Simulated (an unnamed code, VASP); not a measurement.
**One calculation of BeSe, two programs**

```
CELL_PARAMETERS angstrom
0.00000 2.58103 2.58103
2.58103 0.00000 2.58103
2.58103 2.58103 0.00000
ATOMIC_POSITIONS crystal
Be 0.00000 0.00000 0.00000
Se 0.25000 0.25000 0.25000
```

Alike in both runs: functional r2SCAN; k mesh 8 × 8 × 8; occupations gaussian, width 0.02 eV; no spin polarisation.

The unnamed code relaxed the structure, and its values are those at the end. VASP's run is a single point on that final structure, the one shown.

|  | VASP | unnamed code |
| --- | --- | --- |
| version | VASP 6.6.1 | unnamed code |
| potentials or method | VASP PAW PBE potentials, release 64 (Be, Se) | scalar-relativistic, plane waves, PAW |
| plane-wave cutoff (eV) | 520 | 500 |
| valence electrons in the cell | 8 | 18 |

```csv
,VASP,unnamed code,unnamed code less VASP
gap on the k mesh at the Fermi level (eV),3.12,3.12,+0.002
least direct gap on the mesh (eV),5.04,5.04,-0.005
pressure (GPa),0.3,0.0,-0.26
```

The two sets of potentials don't hold the same shells in valence.

Caveats: the PAW data sets were made with another functional, which shifts forces and pressure a little (VASP). A k mesh can miss the band edges. r2SCAN opens gaps a little over a GGA but as a rule still falls short of measured ones.

Run times:

|  | unnamed code | VASP |
| --- | --- | --- |
| wall time | 38 s | not given |
| run on | 1 thread | 1 core |
| processor | AMD EPYC (Zen 3) | Intel Xeon Platinum 8488C (Sapphire Rapids) |
| launch command | `dft run input.yaml --threads 1 --pin off --max-ram 2560MiB --backend cpu --events-out ev --progress --plain --runs-dir out` | `mpirun -np 1 vasp_std > vasp.out` |

Each time is that of a single run on a host shared with other jobs, which can slow it. The unnamed code's time covers its whole relaxation, of 5 steps. The unnamed code was a development build.
